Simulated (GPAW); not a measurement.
# SiC (Moissanite) (P6_3mc) in GPAW: relaxation of cell and atoms with revTPSS

Aim: the relaxation of cell and atoms of SiC (Moissanite) with revTPSS.

Everything below comes from runs of GPAW 26.7.0. Logs are shortened: lines on timing, memory, paths and dates and some standing lists are left out, and cuts for length are marked. The log counts tension as positive stress, the text compression.

## (1) Starting point

The structure is hexagonal, space group P6_3mc (No. 186). Conventional cell: a = 3.076 Å, b = 3.076 Å, c = 5.048 Å, α = 90.00°, β = 90.00°, γ = 120.00°. Around Si (site symmetry 3m) lie 4 C at 1.87 to 1.94 Å. C (site symmetry 3m) is surrounded by 4 Si at 1.87 to 1.94 Å.

## (2) Relaxation of cell and atoms, revTPSS, target pressure 10 GPa, at which the enthalpy is minimised

The input, run.py:

```python
from ase.filters import FrechetCellFilter
from ase.io import read, write
from ase.optimize import LBFGS
from ase.units import GPa
from gpaw import GPAW, PW

atoms = read('SiC.cif')

calc = GPAW(mode=PW(800),
            xc='MGGA_X_REVTPSS+MGGA_C_REVTPSS',
            kpts={'size': (7, 7, 4), 'gamma': True},
            occupations={'name': 'fermi-dirac', 'width': 0.05},
            nbands=18,
            convergence={'density': 1e-06, 'energy': 1e-06, 'eigenstates': 1e-10},
            eigensolver='davidson',
            maxiter=150,
            txt='gpaw.txt')
atoms.calc = calc
opt = LBFGS(FrechetCellFilter(atoms, scalar_pressure=10 * GPa), trajectory='relax.traj', logfile='-')
done = opt.run(fmax=0.02, steps=60)
calc.write('gs.gpw')
write('result.traj', atoms)
print('Converged:', done)
print('Cell:', atoms.cell.cellpar().round(4))
print('Volume:', round(atoms.get_volume(), 4))
print(atoms.get_scaled_positions().round(5))
```

The input, SiC.cif:

```cif
data_SiC
_cell_length_a 3.07600000
_cell_length_b 3.07600000
_cell_length_c 5.04800000
_cell_angle_alpha 90.00000000
_cell_angle_beta 90.00000000
_cell_angle_gamma 120.00000000
_space_group_name_H-M_alt 'P6_3mc'
_space_group_name_Hall 'P 6c -2c'
_space_group_IT_number 186
loop_
_space_group_symop_operation_xyz
'x,y,z'
'x-y,x,z+1/2'
'-y,x-y,z'
'-x,-y,z+1/2'
'-x+y,-x,z'
'y,-x+y,z+1/2'
'y,x,z+1/2'
'x,x-y,z'
'x-y,-y,z+1/2'
'-y,-x,z'
'-x,-x+y,z+1/2'
'-x+y,y,z'
loop_
_atom_site_label
_atom_site_type_symbol
_atom_site_symmetry_multiplicity
_atom_site_Wyckoff_symbol
_atom_site_fract_x
_atom_site_fract_y
_atom_site_fract_z
_atom_site_occupancy
Si1 Si 2 b 0.6666666667 0.3333333333 0.5000000000 1
C1 C 2 b 0.6666666667 0.3333333333 0.8850000000 1
```

Potentials or basis: GPAW PAW data sets (gpaw-data 1.2.1), pw.

Launch:

```console
$ OMP_NUM_THREADS=1 python run.py
```

gpaw.txt:

```text
__  _  _
 | _ |_)|_||  |
 |__||  | ||/\| - 26.7.0

Input parameters:
  mode=PW(ecut=800.0),
  convergence={'density': 1e-06, 'energy': 1e-06, 'eigenstates': 1e-10},
  eigensolver=Davidson(niter=2),
  kpts=MonkhorstPack(size=(7, 7, 4), gamma=True),
  maxiter=150,
  nbands=18,
  occupations=Occupations(name='fermi-dirac', width=0.05),
  xc=XC(name='MGGA_X_REVTPSS+MGGA_C_REVTPSS')

Diagonalizing LCAO Hamiltonian
Converting LCAO to pw mode

           C

           Si
        C

        Si

Atoms  # Å, Bohr magnetons
|   | symbol |        x |        y |        z |    initial magnetic moments |
|---|--------|----------|----------|----------|-----------------------------|
| 0 |     Si | 1.538000 | 0.887965 | 2.524000 | ( 0.0000,  0.0000,  0.0000) |
| 1 |     Si | 0.000000 | 1.775929 | 0.000000 | ( 0.0000,  0.0000,  0.0000) |
| 2 |      C | 1.538000 | 0.887965 | 4.467480 | ( 0.0000,  0.0000,  0.0000) |
| 3 |      C | 0.000000 | 1.775929 | 1.943480 | ( 0.0000,  0.0000,  0.0000) |

Unit cell  # Å
| periodic |         x |        y |        z |  lengths |     angles |
|----------|-----------|----------|----------|----------|------------|
|      yes |  3.076000 | 0.000000 | 0.000000 | 3.076000 |  90.000000 |
|      yes | -1.538000 | 2.663894 | 0.000000 | 3.076000 |  90.000000 |
|      yes |  0.000000 | 0.000000 | 5.048000 | 5.048000 | 120.000000 |

Number of symmetries: 6
Symmetry operations  # r_c * U_cc + t_c -> r_c
|   | kind |            matrix            |
|---|------|------------------------------|
| 0 |  σ   |  1, 1, 0,  0,-1, 0,  0, 0, 1 |
| 1 |  E   |  1, 0, 0,  0, 1, 0,  0, 0, 1 |
| 2 |  C3  |  0, 1, 0, -1,-1, 0,  0, 0, 1 |
| 3 |  σ   |  0,-1, 0, -1, 0, 0,  0, 0, 1 |
| 4 |  σ   | -1, 0, 0,  1, 1, 0,  0, 0, 1 |
| 5 |  C3  | -1,-1, 0,  1, 0, 0,  0, 0, 1 |

BZ-sampling:
  Number of BZ points: 196
  Number of IBZ points: 28

  Monkhorst-Pack size: [7, 7, 4]
  Monkhorst-Pack shift: [0.0, 0.0, 0.125]

K-points  # in reciprocal-cell coordinates
|     |                                coordinates |     weight |
|-----|--------------------------------------------|------------|
|   0 | (  0.00000000,   0.00000000,   0.00000000) | 0.00510204 |
|   1 | (  0.00000000,   0.00000000,   0.25000000) | 0.01020408 |
|   2 | (  0.00000000,   0.00000000,   0.50000000) | 0.00510204 |
|   3 | (  0.14285714,   0.00000000,  -0.25000000) | 0.03061224 |
|   4 | (  0.14285714,   0.00000000,   0.00000000) | 0.03061224 |
|   5 | (  0.14285714,   0.00000000,   0.25000000) | 0.03061224 |
|   6 | (  0.14285714,   0.00000000,   0.50000000) | 0.03061224 |
|   7 | (  0.28571429,  -0.14285714,   0.00000000) | 0.03061224 |
|   8 | (  0.28571429,  -0.14285714,   0.25000000) | 0.06122449 |
|   9 | (  0.28571429,  -0.14285714,   0.50000000) | 0.03061224 |
| ... |                                            |            |
|  27 | (  0.42857143,   0.42857143,   0.50000000) | 0.03061224 |

Plane wave coefficients: 2140
Cutoff: 800.0 eV

Spin-components: 1 (collinear spins)
Bands:           18
Projectors:      20
Spin-degeneracy: 2
Datatype:        complex128
[... 71 lines left out ...]
density mixing:
  MSR1-Mixer
  Pratt-step length: 0.05
  Maximum mixing coefficient: 0.75
  Old densities: 10
  SVD Regularization: 0.005
  Good broyden scale: 1.0
  Trust region scale: 1.0
  Backstep threshold: 4.0
  History deletion threshold: 6.0
  Fourier metric: weight=20.0, sigma=0.015

occupation numbers:
  Fermi-Dirac:
    width: 0.0500  # eV

poisson solver:
  ecut: 6400.0  # eV

xc functional:
  name: MGGA_X_REVTPSS+MGGA_C_REVTPSS with 2 nearest neighbor stencil

convergence criteria:
- Maximum integral of absolute [dens]ity change: 1e-06 electrons / valence electron
- Maximum [total energy] change in last 3 cyles: 1e-06 eV / valence electron
- Maximum integral of absolute [eigenst]ate change: 1e-10 eV^2 / valence electron
maximum number of iterations: 150

SCF iterations
|iter     | |      energy | eigst |  dens |
|---------|-|-------------|-------|-------|
|iter:   1| |  124.556001 | +3.04 |       |
|iter:   2| |  -37.657098 | +0.42 | -0.96 |
|iter:   3| |-41443.830903 | +3.93 | -0.58 |
|iter:   4| |    1.072943 | +2.71 | +1.20 |
|iter:   5| |  -17.655641 | +1.58 | -0.14 |
|iter:   6| |  -34.293701 | +0.30 | -0.89 |
|iter:   7| |  -35.456138 | -1.38 | -1.45 |
|iter:   8| |  -35.237336 | -2.89 | -1.04 |
|iter:   9| |  -34.990162 | -1.64 | -1.08 |
|iter:  10| |  -35.004269 | -3.10 | -1.56 |
|iter:  11| |  -34.997481 | -3.09 | -1.77 |
|iter:  12| |  -34.997074 | -3.70 | -2.19 |
|iter:  13| |  -34.997110 | -4.40 | -2.75 |
|iter:  14| |  -34.997106 | -6.42 | -3.40 |
|iter:  15| |  -34.997107c| -7.07 | -3.86 |
|iter:  16| |  -34.997107c| -7.82 | -4.35 |
|iter:  17| |  -34.997107c| -9.30 | -4.89 |
|iter:  18| |  -34.997107c|-10.28c| -5.35 |
|iter:  19| |  -34.997107c|-11.99c| -6.24c|

Converged in 19 steps
Energy contributions relative to reference atoms: (reference = -17827.944731)

Energy contributions:
  Kinetic:          25.285986
  Coulomb:         -20.498830
  Zero:             -0.081330
  External:          0.000000
  Xc:              -39.702933
  Entropy:          -0.000000
  Spinorbit:         0.000000
  ----------------------------
  Free energy:     -34.997107
  Extrapolated:    -34.997107

dipole moment: (-0.000001, -0.000002, -8.911623)  # |e|*Ang

Fermi level: 9.997
Eigenvalues  # (at kpt = [0.000, 0.000, 0.000])
| band index |      eig [eV] | occ [0-2] |
|------------|---------------|-----------|
|          0 |        -7.537 |     2.000 |
|          1 |        -4.008 |     2.000 |
|          2 |        -0.310 |     2.000 |
|          3 |         6.978 |     2.000 |
|          4 |         6.978 |     2.000 |
|          5 |         8.269 |     2.000 |
[... 8 lines left out ...]
|         14 |        17.505 |     0.000 |
|         15 |        19.963 |     0.000 |
|        ... |               |           |
|         17 |        20.915 |     0.000 |

Gap: 2.472 eV
Transition (v -> c):
  (s=0, k=0, n=7, [0.00, 0.00, 0.00]) -> (s=0, k=22, n=8, [0.43, 0.29, 0.00])
Direct/indirect transitions are different
Direct gap: 4.097 eV
Transition at: (s=0, k=19, n=7, [0.43, 0.00, 0.00])

Stress tensor  # eV/Ang^3
|         x |         y |        z |
|-----------|-----------|----------|
| -0.022641 |  0.000000 | 0.000000 |
|  0.000000 | -0.022641 | 0.000000 |
|  0.000000 |  0.000000 | 0.007845 |

Forces  # eV/Ang
|        x |       y |        z |
|----------|---------|----------|
| -0.00000 | 0.00000 |  0.76019 |  # Si   0
| -0.00000 | 0.00000 |  0.76020 |  # Si   1
|  0.00000 | 0.00000 | -0.76017 |  # C    2
|  0.00000 | 0.00000 | -0.76018 |  # C    3

Interpolating wave functions to new cell

           C

           Si
        C

        Si

Atoms  # Å, Bohr magnetons
|   | symbol |        x |        y |        z |    initial magnetic moments |
|---|--------|----------|----------|----------|-----------------------------|
| 0 |     Si | 1.535742 | 0.886661 | 2.528291 | ( 0.0000,  0.0000,  0.0000) |
| 1 |     Si | 0.000000 | 1.773323 | 0.010832 | ( 0.0000,  0.0000,  0.0000) |
| 2 |      C | 1.535742 | 0.886661 | 4.445071 | ( 0.0000,  0.0000,  0.0000) |
| 3 |      C | 0.000000 | 1.773323 | 1.927612 | ( 0.0000,  0.0000,  0.0000) |

Unit cell  # Å
| periodic |         x |         y |         z |  lengths |     angles |
|----------|-----------|-----------|-----------|----------|------------|
|      yes |  3.071485 | -0.000000 | -0.000000 | 3.071485 |  90.000000 |
|      yes | -1.535742 |  2.659984 |  0.000000 | 3.071485 |  90.000000 |
|      yes | -0.000000 | -0.000000 |  5.034918 | 5.034918 | 120.000000 |

Number of symmetries: 6
Symmetry operations  # r_c * U_cc + t_c -> r_c
|   | kind |            matrix            |
|---|------|------------------------------|
| 0 |  σ   |  1, 1, 0,  0,-1, 0,  0, 0, 1 |
| 1 |  E   |  1, 0, 0,  0, 1, 0,  0, 0, 1 |
| 2 |  C3  |  0, 1, 0, -1,-1, 0,  0, 0, 1 |
| 3 |  σ   |  0,-1, 0, -1, 0, 0,  0, 0, 1 |
| 4 |  σ   | -1, 0, 0,  1, 1, 0,  0, 0, 1 |
| 5 |  C3  | -1,-1, 0,  1, 0, 0,  0, 0, 1 |

BZ-sampling:
  Number of BZ points: 196
  Number of IBZ points: 28

  Monkhorst-Pack size: [7, 7, 4]
  Monkhorst-Pack shift: [0.0, 0.0, 0.125]
[... 355 lines left out ...]
occupation numbers:
  Fermi-Dirac:
    width: 0.0500  # eV

poisson solver:
  ecut: 6400.0  # eV

xc functional:
  name: MGGA_X_REVTPSS+MGGA_C_REVTPSS with 2 nearest neighbor stencil

convergence criteria:
- Maximum integral of absolute [dens]ity change: 1e-06 electrons / valence electron
- Maximum [total energy] change in last 3 cyles: 1e-06 eV / valence electron
- Maximum integral of absolute [eigenst]ate change: 1e-10 eV^2 / valence electron
maximum number of iterations: 150

SCF iterations
|iter     | |      energy | eigst |  dens |
|---------|-|-------------|-------|-------|
|iter:   1| | -149.592725 |       |       |
|iter:   2| |  -34.995126 | -0.08 | -0.98 |
|iter:   3| |  -35.055500 | -1.77 | -1.52 |
|iter:   4| |  -35.018197 | -2.81 | -1.56 |
|iter:   5| |  -35.012026 | -2.89 | -1.85 |
|iter:   6| |  -35.011550 | -4.99 | -2.26 |
|iter:   7| |  -35.010686 | -4.27 | -2.35 |
|iter:   8| |  -35.010764 | -5.98 | -2.82 |
|iter:   9| |  -35.010734 | -6.27 | -2.84 |
|iter:  10| |  -35.010728 | -7.09 | -2.96 |
|iter:  11| |  -35.010713 | -6.57 | -3.02 |
|iter:  12| |  -35.010692 | -5.65 | -3.13 |
|iter:  13| |  -35.010693 | -6.87 | -3.70 |
|iter:  14| |  -35.010693c| -8.50 | -4.70 |
|iter:  15| |  -35.010693c|-10.04c| -5.25 |
|iter:  16| |  -35.010693c|-11.41c| -6.06c|

Converged in 16 steps
Energy contributions relative to reference atoms: (reference = -17827.944731)

Energy contributions:
  Kinetic:          29.179081
  Coulomb:         -23.534215
  Zero:             -0.084175
  External:          0.000000
  Xc:              -40.571384
  Entropy:          -0.000000
  Spinorbit:         0.000000
  ----------------------------
  Free energy:     -35.010693
  Extrapolated:    -35.010693

dipole moment: (-0.000001, -0.000002, -8.717245)  # |e|*Ang

Fermi level: 9.817
Eigenvalues  # (at kpt = [0.000, 0.000, 0.000])
| band index |      eig [eV] | occ [0-2] |
|------------|---------------|-----------|
|          0 |        -7.464 |     2.000 |
|          1 |        -3.760 |     2.000 |
|          2 |        -0.391 |     2.000 |
|          3 |         7.288 |     2.000 |
|          4 |         7.288 |     2.000 |
|          5 |         8.453 |     2.000 |
[... 8 lines left out ...]
|         14 |        17.987 |     0.000 |
|         15 |        20.144 |     0.000 |
|        ... |               |           |
|         17 |        20.260 |     0.000 |

Gap: 2.339 eV
Transition (v -> c):
  (s=0, k=0, n=7, [0.00, 0.00, 0.00]) -> (s=0, k=22, n=8, [0.43, 0.29, 0.00])
Direct/indirect transitions are different
Direct gap: 3.972 eV
Transition at: (s=0, k=19, n=7, [0.43, 0.00, 0.00])
[... 463 lines left out ...]
Fermi level: 10.052
Eigenvalues  # (at kpt = [0.000, 0.000, 0.000])
| band index |      eig [eV] | occ [0-2] |
|------------|---------------|-----------|
|          0 |        -7.413 |     2.000 |
|          1 |        -3.688 |     2.000 |
|          2 |        -0.274 |     2.000 |
|          3 |         7.441 |     2.000 |
|          4 |         7.441 |     2.000 |
|          5 |         8.677 |     2.000 |
[... 8 lines left out ...]
|         14 |        18.236 |     0.000 |
|         15 |        20.463 |     0.000 |
|        ... |               |           |
|         17 |        20.536 |     0.000 |

Gap: 2.386 eV
Transition (v -> c):
  (s=0, k=0, n=7, [0.00, 0.00, 0.00]) -> (s=0, k=22, n=8, [0.43, 0.29, 0.00])
Direct/indirect transitions are different
Direct gap: 4.049 eV
Transition at: (s=0, k=19, n=7, [0.43, 0.00, 0.00])

Stress tensor  # eV/Ang^3
|         x |         y |         z |
|-----------|-----------|-----------|
| -0.061358 |  0.000000 |  0.000000 |
|  0.000000 | -0.061358 | -0.000000 |
|  0.000000 | -0.000000 | -0.062572 |

Forces  # eV/Ang
|        x |       y |        z |
|----------|---------|----------|
| -0.00000 | 0.00000 |  0.01576 |  # Si   0
| -0.00000 | 0.00000 |  0.01573 |  # Si   1
| -0.00000 | 0.00000 | -0.01574 |  # C    2
|  0.00000 | 0.00000 | -0.01571 |  # C    3

# Writing to gs.gpw (mode='')
```

Wall time 6.6 min (1 thread of Arm Neoverse V1, shared host); peak memory 0.48 GiB.

Results:

```
Free energy                                            : -34.9837 eV
Relaxed volume                                         : 10.00 Å³/atom
Relaxed cell                                           : a = 3.042 Å, b = 3.042 Å, c = 4.990 Å, α = 90.00°, β = 90.00°, γ = 120.00°
Space group after relaxing (to 0.05 Å)                 : P6_3mc (No. 186)
Energy change on relaxing (the enthalpy is what falls) : +3.4 meV/atom
Ionic steps                                            : 5
Pressure after relaxing                                : 9.9 GPa
Largest force after relaxing                           : 0.016 eV/Å
Band gap on the k mesh                                 : 2.39 eV, indirect (least direct gap 4.05 eV)
```

Forces on the atoms (eV/Å):
```
Si   0.000  0.000  0.016
Si   0.000  0.000  0.016
C    0.000  0.000 -0.016
C    0.000  0.000 -0.016
```

Step by step:
```
step  energy change (eV)  largest force (eV/Å)  pressure (GPa)  volume (Å³)
   1              0.0000                0.7602            2.00        41.36
   2             -0.0226                0.4245            3.07        41.14
   3             -0.0136                0.2296            6.27        40.58
   4             -0.0109                0.1354            6.91        40.47
   5              0.0134                0.0158            9.90        40.00
```

Final structure:
```cif
data_structure
_symmetry_space_group_name_H-M 'P 1'
_symmetry_Int_Tables_number 1
_cell_length_a 3.0423
_cell_length_b 3.0423
_cell_length_c 4.9905
_cell_angle_alpha 90.000
_cell_angle_beta 90.000
_cell_angle_gamma 120.000
_cell_volume 40.00
loop_
_atom_site_label
_atom_site_type_symbol
_atom_site_fract_x
_atom_site_fract_y
_atom_site_fract_z
_atom_site_occupancy
Si1 Si 0.66667 0.33333 0.50457 1
Si2 Si 0.33333 0.66667 0.00457 1
C1 C 0.66667 0.33333 0.88043 1
C2 C 0.33333 0.66667 0.38043 1
```

Caveat: the real-space grid changes only in steps as the cell moves; the PAW data sets were made with another functional, which shifts forces and pressure a little; an odd mesh through Γ misses points on the zone boundary, where band edges often lie.
